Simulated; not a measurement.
Ca2Si (Fm-3m) from a database structure, relaxed with r2SCAN: it is cubic, Fm-3m (No. 225); a = 7.159 Å in the conventional setting, 30.58 Å³ an atom. Ca has 4 Si at 3.10 Å; Si has 8 Ca at 3.10 Å. One-shot G0W0@r2SCAN in a PAW code on a 4×4×4 mesh (contour deformation, no spin-orbit coupling), from an r2SCAN gap of 0.779 eV over the mesh points (the G0W0 gap is indirect on the mesh); the number N of bands summed and the screening cutoff rise together. Spin-unpolarised throughout; all numbers are computed.

```
  N  cutoff (eV)  1000/N  G0W0 gap (eV)
285          120   3.509          1.150
691          220   1.447          1.176
```

Lay a straight line in 1000/N through these rows.
The slope is -0.0126 eV per unit of 1000/N and the intercept 1.194 eV.

Predict the gap at N = 1260 (300 eV).
1.194 + (-0.0126) × 0.794 = 1.184 eV; the run gives 1.181 eV, -0.003 eV from the line.

With that run's result added, what limit do the last two rows suggest?
Their slope is (1.181 − 1.176)/(0.794 − 1.447) = -0.0077, which meets 1/N = 0 at 1.19 eV, against 1.194 eV from the first line. The slope flattens, so the first line overshoots; the k mesh isn't extrapolated.

Timing: 3 timed runs behind this (inputs of 3 atoms) took 8.7 to 37 s of wall time each, on one NVIDIA H100 GPU, with 2 threads of AMD EPYC 7R13 (Zen 3). The hosts were shared, and the program was a development build.
